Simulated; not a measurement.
**VO2: equation of state with PBE**

Crystal: VO2.

```
V O
1.0
     2.51207   -1.53360    0.00000
     2.51207    1.53360    0.00000
    -1.55291    0.00000    4.80323
V O
1 2
Direct
  0.00000 0.00000 0.00000
  0.26167 0.26167 0.79892
  0.73833 0.73833 0.20108
```

The cell comes from a database or a generator and needn't be the stable form of this composition.

```json
{
  "Program": "unnamed code",
  "Task": "equation of state",
  "Functional": "PBE",
  "Potentials or basis": "all-electron LAPW, scalar-relativistic",
  "Basis error allowed": "0.001 eV/atom",
  "k mesh": "10 × 10 × 6",
  "Occupations": "fermi-dirac, width 0.05 eV",
  "Spin": "collinear spin, ferromagnetic start",
  "Starting moments": "[2.0, 0.0, 0.0] μB"
}
```

```
Equilibrium volume                        : 11.83 Å³/atom
Bulk modulus at fixed shape and positions : 190 GPa
Pressure derivative of the bulk modulus   : 4.4
```

Energy against volume, from the lowest point:
| volume (Å³/atom) | energy (meV/atom) |
| --- | --- |
| 11.596 | 2.77 |
| 11.843 | 0.00 |
| 12.090 | 3.30 |
| 12.336 | 12.03 |
| 12.583 | 25.62 |
| 12.830 | 43.55 |
| 13.077 | 65.35 |

All runs of the series together: 14 min on 4 threads of Intel(R) Xeon(R) Processor @ 2.50GHz (Skylake/Cascade Lake), on a shared host.

Caveat: the cell was scaled at fixed shape and fractional positions, which overstates the stiffness of a crystal with free parameters, most of all of layers and chains.
